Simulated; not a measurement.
**ScHg: computed properties**

Theory: DFT r2SCAN, scalar-relativistic, plane waves, PAW.

Cutoff 500 eV; k points 12×12×12 on the computed 2-atom cell (Γ-centred); Gaussian smearing, width 0.10 eV; no spin polarisation.

The structure is relaxed at this level of theory with its symmetry kept. Whether it is the stable form of this composition wasn't checked.

Symmetry: Pm-3m, No. 221, cubic system. The conventional cell has a = 3.499 Å, b = 3.499 Å, c = 3.499 Å, α = 90.00°, β = 90.00°, γ = 90.00°. Sc (site symmetry m-3m) has 8 Hg at 3.03 Å as nearest neighbours. Hg (site symmetry m-3m) has 8 Sc at 3.03 Å as nearest neighbours.

- Volume per atom: 21.41 Å³
- Generalised Kohn–Sham band gap: none (metal)
- Density of states at the Fermi level: 1.48 states/eV per cell
- Löwdin character within 0.5 eV of the Fermi level: Sc 3d 82 %, unprojected 13 %
- Bulk modulus: 87 GPa
- Its pressure derivative: 4.6
- Bader charges (e): Sc (1 in the cell) 1.56, Hg (1 in the cell) -1.56

Spin-orbit coupling is left out, which matters for the bands of heavy elements.

Wall times with 2 atoms in the input, where recorded: r2SCAN single point (5 runs), 8.9 to 32 s each; r2SCAN cell relaxation, 38 s. They ran on one thread of Arm Neoverse V1. The times give a sense of scale, and aren't a controlled comparison. The hosts were shared, so the times are rough. The program was a development build.
